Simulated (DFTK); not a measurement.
# TaC (Fm-3m) in DFTK: a series of runs

The runs below take TaC through band structure, equation of state, single point, with LDA, PBEsol, RPBE.

Program: DFTK 0.8.2. These are calculated values, not measurements. Logs are shortened: lines on timing, memory, paths and dates and some standing lists are left out, and cuts for length are marked.

## Step 1: The crystal as given

Symmetry: Fm-3m, No. 225, cubic system. Conventional cell: a = 4.446 Å, b = 4.446 Å, c = 4.446 Å, α = 90.00°, β = 90.00°, γ = 90.00°. Around Ta (site symmetry m-3m) lie 6 C at 2.22 Å. Around C (site symmetry m-3m) lie 6 Ta at 2.22 Å.

## Step 2: Band structure, LDA

run.jl

```julia
using DFTK
using PseudoPotentialData
using Unitful, UnitfulAtomic
using LinearAlgebra, Printf
include("save.jl")
disable_threading()

lines = readlines("TaC.cif")
tag(name) = parse(Float64, split(only(filter(startswith(name), lines)))[2])
a, b, c = tag.(["_cell_length_a", "_cell_length_b", "_cell_length_c"])
α, β, γ = deg2rad.(tag.(["_cell_angle_alpha", "_cell_angle_beta", "_cell_angle_gamma"]))
cx, cy  = cos(β), (cos(α) - cos(β) * cos(γ)) / sin(γ)
lattice = austrip(1u"Å") * [a b*cos(γ) c*cx; 0 b*sin(γ) c*cy; 0 0 c*sqrt(1 - cx^2 - cy^2)]
sites     = split.(lines[findlast(startswith("_atom_site_"), lines)+1:end])
symbols   = [Symbol(s[2]) for s in sites]
positions = [parse.(Float64, s[5:7]) for s in sites]
pseudopotentials = PseudoFamily("cp2k.nc.sr.lda.v0_1.largecore.gth")
elements = Dict(s => ElementPsp(s, pseudopotentials) for s in unique(symbols))
atoms    = [elements[s] for s in symbols]

build_model(lattice, positions; symmetries=true) =
    model_DFT(lattice, atoms, positions;
              functionals=LDA(),
              temperature=austrip(0.05u"eV"),
              smearing=Smearing.FermiDirac(),
              symmetries)
Ecut  = 42.0  # hartree
kgrid = [10, 10, 10]
tol   = 1e-6
to_GPa = ustrip(uconvert(u"GPa", 1u"hartree/bohr^3"))

model = build_model(lattice, positions)
basis = PlaneWaveBasis(model; Ecut, kgrid)
display(basis)
scfres = self_consistent_field(basis;
                               tol,
                               nbandsalg=AdaptiveBands(model; n_bands_converge=9))
display(scfres.energies)
@printf "Fermi level: %.6f eV\n" ustrip(auconvert(u"eV", something(scfres.εF, NaN)))
forces = compute_forces_cart(scfres)
println("Forces (eV/Å)")
for (s, f) in zip(symbols, forces)
    @printf "%-3s %12.6f %12.6f %12.6f\n" s ustrip.(auconvert.(u"eV/Å", f))...
end
stress = compute_stresses_cart(scfres)
println("Stress (GPa)")
display(round.(stress * to_GPa; digits=4))
println("Levels at the first k-point (eV): ", round.(ustrip.(auconvert.(u"eV", scfres.eigenvalues[1][1:scfres.n_bands_converge])); digits=4))
save_scf!(scfres; forces, stress)

points = Dict("G" => [0.0, 0.0, 0.0], "K" => [0.375, 0.375, 0.75], "L" => [0.5, 0.5, 0.5], "U" => [0.625, 0.25, 0.625], "W" => [0.5, 0.25, 0.75], "X" => [0.5, 0.0, 0.5])
segments = [("G", "X", 7), ("X", "W", 4), ("W", "K", 3), ("K", "G", 7), ("G", "L", 6), ("L", "U", 4), ("U", "W", 3), ("W", "L", 5), ("L", "K", 4), ("U", "X", 3)]
kcoords = vcat([[points[a] + t * (points[b] - points[a]) for t in range(0, 1, n)] for (a, b, n) in segments]...)
bands = compute_bands(scfres, ExplicitKpoints(kcoords); n_bands=11, tol=1e-5)
for (k, ε) in zip(bands.basis.kpoints, bands.eigenvalues)
    @printf "%d %8.4f %8.4f %8.4f " k.spin k.coordinate...
    println(join([@sprintf("%9.4f", e) for e in ustrip.(auconvert.(u"eV", ε .- scfres.εF))]))
end
results["band_energies"] = rows(bands.eigenvalues); results["band_kpoints"] = rows(kcoords)
```

TaC.cif

```cif
data_TaC
_cell_length_a 3.14379675
_cell_length_b 3.14379675
_cell_length_c 3.14379675
_cell_angle_alpha 60.00000000
_cell_angle_beta 60.00000000
_cell_angle_gamma 60.00000000
_space_group_name_H-M_alt 'P1'
_space_group_name_Hall 'P 1'
_space_group_IT_number 1
loop_
_space_group_symop_operation_xyz
'x,y,z'
loop_
_atom_site_label
_atom_site_type_symbol
_atom_site_symmetry_multiplicity
_atom_site_Wyckoff_symbol
_atom_site_fract_x
_atom_site_fract_y
_atom_site_fract_z
_atom_site_occupancy
Ta1 Ta 1 a 0.0000000000 0.0000000000 0.0000000000 1
C1 C 1 a 0.5000000000 0.5000000000 0.5000000000 1
```

Potentials or basis: cp2k.nc.sr.lda.v0_1.largecore.gth (LDA, GTH, large core).

Command:

```
> julia --threads=1 run.jl  # save.jl only writes the numbers to a file and isn't shown; printed stress counts tension as positive; times include loading and compiling
```

The log of the run:

```text
PlaneWaveBasis discretization:

    Ecut                 : 42.0 Ha
    fft_size             : (40, 40, 40), 64000 total points
    kgrid                : MonkhorstPack([10, 10, 10])
    num.   red. kpoints  : 1000
    num. irred. kpoints  : 47

    Discretized Model(lda_x+lda_c_pw, 3D):
        lattice (in Bohr)    : [5.94091   , 2.97046   , 2.97046   ]
                               [0         , 5.14498   , 1.71499   ]
                               [0         , 0         , 4.85074   ]
        unit cell volume     : 148.27 Bohr³

        atoms                : CTa
        pseudopot. family    : PseudoFamily("cp2k.nc.sr.lda.v0_1.largecore.gth")

        num. electrons       : 9
        spin polarization    : none
        temperature          : 0.0018375 Ha
        smearing             : DFTK.Smearing.FermiDirac()

        terms                : Kinetic()
                               AtomicLocal()
                               AtomicNonlocal()
                               Ewald(nothing)
                               PspCorrection()
                               Hartree()
                               Xc(lda_x, lda_c_pw)
                               Entropy()
n     Energy            log10(ΔE)   log10(Δρ)   Diag   Δtime
---   ---------------   ---------   ---------   ----   ------
  1   -10.78185372267                   -0.62    5.1    5.88s
  2   -10.85741956441       -1.12       -1.32    2.0    2.68s
  3   -10.85806080320       -3.19       -1.74    2.0    3.38s
  4   -10.85808878634       -4.55       -2.30    1.2    2.70s
  5   -10.85809610106       -5.14       -3.10    2.1    3.22s
  6   -10.85809665237       -6.26       -3.79    2.3    2.57s
  7   -10.85809665935       -8.16       -4.36    2.1    3.14s
  8   -10.85809665993       -9.24       -5.19    2.1    3.18s
  9   -10.85809665996      -10.50       -6.25    2.3    2.52s
Energy breakdown (in Ha):
    Kinetic             8.4328880
    AtomicLocal         -3.9414562
    AtomicNonlocal      -1.5398395
    Ewald               -13.7810231
    PspCorrection       2.4717730
    Hartree             0.8017484
    Xc                  -3.3021016
    Entropy             -0.0000857

    total               -10.858096659959
Fermi level: 6.853942 eV
Forces (eV/Å)
Ta     -0.000000    -0.000000     0.000000
C       0.000000    -0.000000     0.000000
Stress (GPa)
3×3 StaticArraysCore.SMatrix{3, 3, Float64, 9} with indices SOneTo(3)×SOneTo(3):
  9.9067  -0.0     -0.0
 -0.0      9.9067   0.0
  0.0     -0.0      9.9067
Levels at the first k-point (eV): [-7.9139, 5.5171, 5.5171, 5.5171, 6.7093, 6.7093, 6.7093, 7.3881, 7.3881]
1   0.0000   0.0000   0.0000  -14.7678  -1.3369  -1.3369  -1.3369  -0.1447  -0.1447  -0.1447   0.5341   0.5341   6.9918  11.2570
1   0.0833   0.0000   0.0833  -14.5312  -2.4327  -1.7947  -1.7947  -1.6407   0.6479   0.6594   0.6594   2.8050   7.5201  11.9167
1   0.1667   0.0000   0.1667  -13.8880  -4.5734  -2.3677  -2.2249  -2.2249   0.9703   2.0363   2.0363   4.7074   9.1805  13.6833
1   0.2500   0.0000   0.2500  -13.0828  -5.9117  -3.1937  -2.3136  -2.3136   1.4422   3.3610   3.3610   5.9801  11.2248  15.1400
1   0.3333   0.0000   0.3333  -12.5529  -6.0967  -3.8930  -2.1100  -2.1100   1.9579   4.1640   4.1640   7.0775  11.0717  12.7068
1   0.4167   0.0000   0.4167  -12.4638  -5.3291  -4.3479  -1.7857  -1.7857   2.3694   4.2942   4.2942   7.9888   8.2243  12.6764
[... 38 lines left out ...]
1   0.5625   0.1250   0.5625  -12.2933  -4.8635  -4.8350  -2.5118  -1.4761   3.8690   3.9654   4.2211   6.9547   9.0557  12.5133
1   0.5000   0.0000   0.5000  -12.4964  -4.7844  -4.5047  -1.6226  -1.6226   2.5286   4.2192   4.2192   6.9154   8.5102  12.4728
```

Run time: 63 s. Hardware: 1 thread of Intel Xeon Platinum 8488C (Sapphire Rapids), shared host; peak memory 1.7 GiB.

What came out:

* Free energy: -295.4639 eV
* Band gap on the k mesh: none (metal or under the smearing width)

Levels at the corners of the path, in eV from the Fermi level:
| point | band 2 | band 3 | band 4 | band 5 | band 6 | band 7 |
| --- | --- | --- | --- | --- | --- | --- |
| Γ | -1.34 | -1.34 | -1.34 | -0.14 | -0.14 | -0.14 |
| X | -4.78 | -4.50 | -1.62 | -1.62 | 2.53 | 4.22 |
| W | -5.25 | -5.08 | -5.08 | 1.77 | 1.77 | 4.23 |
| K | -5.92 | -5.02 | -3.82 | -0.47 | 3.26 | 4.14 |
| Γ | -1.34 | -1.34 | -1.34 | -0.14 | -0.14 | -0.14 |
| L | -8.72 | -5.48 | -5.48 | 2.77 | 2.77 | 3.80 |
| U | -5.92 | -5.02 | -3.82 | -0.47 | 3.26 | 4.14 |
| W | -5.25 | -5.08 | -5.08 | 1.77 | 1.77 | 4.23 |
| L | -8.72 | -5.48 | -5.48 | 2.77 | 2.77 | 3.80 |
| K | -5.92 | -5.02 | -3.82 | -0.47 | 3.26 | 4.14 |
| U | -5.92 | -5.02 | -3.82 | -0.47 | 3.26 | 4.14 |
| X | -4.78 | -4.50 | -1.62 | -1.62 | 2.53 | 4.22 |

Caveat: the cutoff is short for these potentials, so energies and forces aren't converged, fitted volumes are rough and the log's stress (off by 3 to 10 GPa or more in trials) isn't used; spin-orbit coupling is left out, which moves the levels of the heavy elements; this set keeps more shells in the core, which shifts pressures and gaps.

## Step 3: Band structure, PBEsol

run.jl

```julia
using DFTK
using PseudoPotentialData
using Unitful, UnitfulAtomic
using LinearAlgebra, Printf
using AtomsBase
include("save.jl")
disable_threading()

cell = [[0.0, 2.223, 2.223],
        [2.223, 0.0, 2.223],
        [2.223, 2.223, 0.0]]u"Å"
system = periodic_system([:Ta => [0.0, 0.0, 0.0],
                          :C => [0.5, 0.5, 0.5]],
                         cell; fractional=true)
lattice   = austrip.(hcat(cell_vectors(system)...))
symbols   = atomic_symbol(system, :) .|> Symbol
positions = [lattice \ austrip.(position(system, i)) for i in 1:length(system)]
pseudopotentials = PseudoFamily("cp2k.nc.sr.pbe.v0_1.semicore.gth")
elements = Dict(s => ElementPsp(s, pseudopotentials) for s in unique(symbols))
atoms    = [elements[s] for s in symbols]

build_model(lattice, positions; symmetries=true) =
    model_DFT(lattice, atoms, positions;
              functionals=PBEsol(),
              temperature=austrip(0.05u"eV"),
              smearing=Smearing.FermiDirac(),
              symmetries)
Ecut  = 43.0  # hartree
kgrid = [10, 10, 10]
tol   = 1e-6
to_GPa = ustrip(uconvert(u"GPa", 1u"hartree/bohr^3"))

model = build_model(lattice, positions)
basis = PlaneWaveBasis(model; Ecut, kgrid)
display(basis)
scfres = self_consistent_field(basis;
                               tol,
                               nbandsalg=AdaptiveBands(model; n_bands_converge=13))
display(scfres.energies)
@printf "Fermi level: %.6f eV\n" ustrip(auconvert(u"eV", something(scfres.εF, NaN)))
forces = compute_forces_cart(scfres)
println("Forces (eV/Å)")
for (s, f) in zip(symbols, forces)
    @printf "%-3s %12.6f %12.6f %12.6f\n" s ustrip.(auconvert.(u"eV/Å", f))...
end
stress = compute_stresses_cart(scfres)
println("Stress (GPa)")
display(round.(stress * to_GPa; digits=4))
println("Levels at the first k-point (eV): ", round.(ustrip.(auconvert.(u"eV", scfres.eigenvalues[1][1:scfres.n_bands_converge])); digits=4))
save_scf!(scfres; forces, stress)

points = Dict("G" => [0.0, 0.0, 0.0], "K" => [0.375, 0.375, 0.75], "L" => [0.5, 0.5, 0.5], "U" => [0.625, 0.25, 0.625], "W" => [0.5, 0.25, 0.75], "X" => [0.5, 0.0, 0.5])
segments = [("G", "X", 7), ("X", "W", 4), ("W", "K", 3), ("K", "G", 7), ("G", "L", 6), ("L", "U", 4), ("U", "W", 3), ("W", "L", 5), ("L", "K", 4), ("U", "X", 3)]
kcoords = vcat([[points[a] + t * (points[b] - points[a]) for t in range(0, 1, n)] for (a, b, n) in segments]...)
bands = compute_bands(scfres, ExplicitKpoints(kcoords); n_bands=15, tol=1e-5)
for (k, ε) in zip(bands.basis.kpoints, bands.eigenvalues)
    @printf "%d %8.4f %8.4f %8.4f " k.spin k.coordinate...
    println(join([@sprintf("%9.4f", e) for e in ustrip.(auconvert.(u"eV", ε .- scfres.εF))]))
end
results["band_energies"] = rows(bands.eigenvalues); results["band_kpoints"] = rows(kcoords)
```

Potentials or basis: cp2k.nc.sr.pbe.v0_1.semicore.gth (PBE, GTH).

Command:

```
> julia --threads=1 run.jl  # save.jl only writes the numbers to a file and isn't shown; printed stress counts tension as positive; times include loading and compiling
```

Wall time 86 s (1 thread of Intel Xeon Platinum 8488C (Sapphire Rapids), shared host); peak memory 1.7 GiB.

These settings aren't checked as converged: the numbers below hold their error.

Results:

```
Free energy            : -1738.7914 eV
Band gap on the k mesh : none (metal or under the smearing width)
```

Caveat: the cutoff is short for these potentials, so energies and forces aren't converged, fitted volumes are rough and the log's stress (off by 3 to 10 GPa or more in trials) isn't used; the potentials were made for another functional, which shifts forces and pressure; spin-orbit coupling is left out, which moves the levels of the heavy elements.

## Step 4: Equation of state, PBEsol

run.jl

```julia
using DFTK
using PseudoPotentialData
using Unitful, UnitfulAtomic
using LinearAlgebra, Printf
using AtomsBase
include("save.jl")
disable_threading()

cell = [[0.0, 2.223, 2.223],
        [2.223, 0.0, 2.223],
        [2.223, 2.223, 0.0]]u"Å"
system = periodic_system([:Ta => [0.0, 0.0, 0.0],
                          :C => [0.5, 0.5, 0.5]],
                         cell; fractional=true)
lattice   = austrip.(hcat(cell_vectors(system)...))
symbols   = atomic_symbol(system, :) .|> Symbol
positions = [lattice \ austrip.(position(system, i)) for i in 1:length(system)]
pseudopotentials = PseudoFamily("cp2k.nc.sr.pbe.v0_1.largecore.gth")
elements = Dict(s => ElementPsp(s, pseudopotentials) for s in unique(symbols))
atoms    = [elements[s] for s in symbols]

build_model(lattice, positions; symmetries=true) =
    model_DFT(lattice, atoms, positions;
              functionals=PBEsol(),
              temperature=austrip(0.05u"eV"),
              smearing=Smearing.FermiDirac(),
              symmetries)
Ecut  = 43.0  # hartree
kgrid = [7, 7, 7]
tol   = 1e-6
to_GPa = ustrip(uconvert(u"GPa", 1u"hartree/bohr^3"))

results["points"] = []
for scale in [0.94, 0.96, 0.98, 1.0, 1.02, 1.04, 1.06]
    println("\n=== scale = ", scale)
    model = build_model(cbrt(scale) * lattice, positions)
    basis = PlaneWaveBasis(model; Ecut, kgrid)
    t0 = time()
    scfres = self_consistent_field(basis;
                                   tol,
                                   nbandsalg=AdaptiveBands(model; n_bands_converge=9))
    seconds = time() - t0
    @printf "SCF: %d iterations, %.1f s\n" scfres.n_iter seconds
    forces = compute_forces_cart(scfres)
    stress = compute_stresses_cart(scfres)
    @printf "V = %.5f Å^3  F = %.8f Ha  max force = %.5f eV/Å  p = %.4f GPa\n" ustrip(auconvert(u"Å^3", model.unit_cell_volume)) scfres.energies.total ustrip(auconvert(u"eV/Å", maximum(norm, forces))) (-tr(stress) / 3 * to_GPa)
    push!(results["points"], save_scf!(scfres; forces, stress, d=Dict{String,Any}("seconds" => seconds, "n_matvec" => get(scfres, :n_matvec, 0))))
end

# third-order Birch-Murnaghan fit in x = V^(-2/3)
V = [0.94, 0.96, 0.98, 1.0, 1.02, 1.04, 1.06] * abs(det(lattice))
E = [p["total"] for p in results["points"]]
x = V .^ (-2 / 3)
c = [x .^ 0 x x .^ 2 x .^ 3] \ E
Δ = c[3]^2 - 3c[2] * c[4]
if Δ > 0
    x0 = (-c[3] + sqrt(Δ)) / 3c[4]
    B0 = 4 / 9 * x0^(7 / 2) * (2c[3] + 6c[4] * x0)
    @printf "V0 = %.4f Å^3  B0 = %.2f GPa\n" ustrip(auconvert(u"Å^3", x0^(-3 / 2))) B0 * to_GPa
end
```

Potentials or basis: cp2k.nc.sr.pbe.v0_1.largecore.gth (PBE, GTH, large core).

Command:

```
> julia --threads=1 run.jl  # save.jl only writes the numbers to a file and isn't shown; printed stress counts tension as positive; times include loading and compiling
```

The log of the run:

```text
=== scale = 0.94
n     Energy            log10(ΔE)   log10(Δρ)   Diag   Δtime
---   ---------------   ---------   ---------   ----   ------
  1   -10.61071211630                   -0.61    6.2    3.09s
  2   -10.68521978782       -1.13       -1.35    2.1    1.40s
  3   -10.68570918274       -3.31       -1.82    2.0    2.01s
  4   -10.68572993447       -4.68       -2.46    1.2    877ms
  5   -10.68573326048       -5.48       -3.30    2.6    2.02s
  6   -10.68573352078       -6.58       -3.95    2.8    1.20s
  7   -10.68573352393       -8.50       -4.68    2.2    1.93s
  8   -10.68573352412       -9.73       -5.47    2.5    1.16s
  9   -10.68573352412      -11.15       -6.31    2.6    2.00s
SCF: 9 iterations, 15.9 s
V = 20.65267 Å^3  F = -10.68573352 Ha  max force = 0.00000 eV/Å  p = 52.5734 GPa

=== scale = 0.96
n     Energy            log10(ΔE)   log10(Δρ)   Diag   Δtime
---   ---------------   ---------   ---------   ----   ------
  1   -10.61527131296                   -0.61    6.4    2.06s
[... 44 further cycles ...]
  1   -10.62475213905                   -0.63    6.3    2.21s
  2   -10.70204585727       -1.11       -1.32    2.1    1.88s
  3   -10.70268022119       -3.20       -1.71    2.1    1.13s
  4   -10.70271696834       -4.43       -2.23    1.1    1.69s
  5   -10.70272825093       -4.95       -3.04    2.4    1.12s
  6   -10.70272892019       -6.17       -3.71    2.6    1.28s
  7   -10.70272893113       -7.96       -4.39    2.5    1.90s
  8   -10.70272893176       -9.20       -5.24    2.3    1.16s
  9   -10.70272893180      -10.41       -5.99    2.7    2.09s
 10   -10.70272893180      -12.17       -6.71    2.6    1.22s
SCF: 10 iterations, 16.0 s
V = 23.28918 Å^3  F = -10.70272893 Ha  max force = 0.00000 eV/Å  p = 3.4696 GPa
V0 = 23.7304 Å^3  B0 = 295.73 GPa
```

Wall time 2.6 min (1 thread of Intel Xeon Platinum 8488C (Sapphire Rapids), shared host); peak memory 1.6 GiB.

What came out:

```
Equilibrium volume : 11.87 Å³/atom (rough: see the caveat)
Bulk modulus       : 296 GPa (rough)
```

Energy against volume, from the lowest point:
```
volume (Å³/atom)  energy (meV/atom)
          10.326             231.23
          10.546             162.53
          10.766             107.78
          10.985              64.89
          11.205              33.63
          11.425              12.20
          11.645               0.00
```

Caveat: the minimum lies near or beyond the end of the volumes run; the cutoff is short for these potentials, so energies and forces aren't converged, fitted volumes are rough and the log's stress (off by 3 to 10 GPa or more in trials) isn't used; the potentials were made for another functional, which shifts forces and pressure; this set keeps more shells in the core, which shifts pressures and gaps. Spin-orbit coupling is left out, which matters for the levels of Ta.

## Step 5: Single point, PBEsol, 10.33 Å³/atom (volume scaled by 0.94)

run.jl is that of step 4.

Potentials or basis: cp2k.nc.sr.pbe.v0_1.largecore.gth (PBE, GTH, large core).

Command:

```
> julia --threads=1 run.jl  # one pass of the loop, scale = 0.94; save.jl only writes the numbers to a file and isn't shown; printed stress counts tension as positive; times include loading and compiling
```

The log of the run:

```text
=== scale = 0.94
n     Energy            log10(ΔE)   log10(Δρ)   Diag   Δtime
---   ---------------   ---------   ---------   ----   ------
  1   -10.61071211630                   -0.61    6.2    3.09s
  2   -10.68521978782       -1.13       -1.35    2.1    1.40s
  3   -10.68570918274       -3.31       -1.82    2.0    2.01s
  4   -10.68572993447       -4.68       -2.46    1.2    877ms
  5   -10.68573326048       -5.48       -3.30    2.6    2.02s
  6   -10.68573352078       -6.58       -3.95    2.8    1.20s
  7   -10.68573352393       -8.50       -4.68    2.2    1.93s
  8   -10.68573352412       -9.73       -5.47    2.5    1.16s
  9   -10.68573352412      -11.15       -6.31    2.6    2.00s
SCF: 9 iterations, 15.9 s
V = 20.65267 Å^3  F = -10.68573352 Ha  max force = 0.00000 eV/Å  p = 52.5734 GPa
```

It took 16 s on 1 thread of Intel Xeon Platinum 8488C (Sapphire Rapids), shared host.

Results:

```
Free energy            : -290.7736 eV
Band gap on the k mesh : none (metal or under the smearing width)
```

Caveat: the minimum lies near or beyond the end of the volumes run; the cutoff is short for these potentials, so energies and forces aren't converged, fitted volumes are rough and the log's stress (off by 3 to 10 GPa or more in trials) isn't used; the potentials were made for another functional, which shifts forces and pressure; this set keeps more shells in the core, which shifts pressures and gaps.

## Step 6: Single point, PBEsol, 10.55 Å³/atom (volume scaled by 0.96)

run.jl is that of step 5.

Potentials or basis: cp2k.nc.sr.pbe.v0_1.largecore.gth (PBE, GTH, large core).

Command:

```
> julia --threads=1 run.jl  # one pass of the loop, scale = 0.96; save.jl only writes the numbers to a file and isn't shown; printed stress counts tension as positive; times include loading and compiling
```

Run time: 14 s. Hardware: 1 thread of Intel Xeon Platinum 8488C (Sapphire Rapids), shared host.

The run converged. Its results:

- Free energy: -290.9110 eV
- Band gap on the k mesh: none (metal or under the smearing width)

Caveat: the minimum lies near or beyond the end of the volumes run; the cutoff is short for these potentials, so energies and forces aren't converged, fitted volumes are rough and the log's stress (off by 3 to 10 GPa or more in trials) isn't used; the potentials were made for another functional, which shifts forces and pressure; this set keeps more shells in the core, which shifts pressures and gaps.

[end of part 1 of 2]
